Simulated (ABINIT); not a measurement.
Crystal: Ag2O.

```
Ag O
1.0
     3.21547    0.00000    0.00000
    -1.60773    2.78468    0.00000
     0.00000    0.00000    4.98855
Ag O
2 1
Cartesian
  0.0000 1.8565 3.5549
  1.6077 0.9282 1.4336
  0.0000 0.0000 0.0000
```

The cell comes from a database or a generator and needn't be the stable form of this composition.

| Quantity | Value |
| --- | --- |
| Program | ABINIT 10.8.3 (patched build) |
| Task | single point |
| Functional | PBE |
| Potentials or basis | JTH PAW PBE v2.0 |
| Cutoff | 626 eV |
| k mesh | 10 × 10 × 6 |
| Occupations | fermi-dirac, width 0.05 eV |
| Spin | no spin polarisation |

On this cell: pressure -1.1 GPa; largest force 0.023 eV/Å; band gap on the k mesh none (metal or under the smearing width).

The same run follows on a disturbed copy (atoms moved at random, drawn with an rms of 0.05 Å):

```xyz
3
Lattice="3.2155 0.0000 0.0000 -1.6077 2.7847 0.0000 0.0000 0.0000 4.9885" Properties=species:S:1:pos:R:3 pbc="T T T"
Ag    0.0234    1.8005    3.5074
Ag    1.6223    0.9388    1.4429
O    -0.0028   -0.0219    0.0511
```

Problem. What changes?

Solution. The energy (extrapolated to zero smearing) moves by +8.7 meV/atom; pressure -1.3 GPa; largest force 0.535 eV/Å; band gap on the k mesh none (metal or under the smearing width).

Forces on the atoms (eV/Å):
```
Ag  -0.033  0.169  0.506
Ag   0.006 -0.196 -0.226
O    0.027  0.027 -0.280
```

Stress tensor (GPa, compression positive):
```
-1.07 -0.08 -0.12
-0.08 -1.60  0.31
-0.12  0.31 -1.26
```

Cost: of two timed runs behind this (PBE single point; inputs of 3 atoms), the shorter took 61 s of wall time and the longer 4.4 min, on one thread of Arm Neoverse V2. Launch command: `abinit run.abi > log 2>&1`. The hosts were shared, so the times are rough.
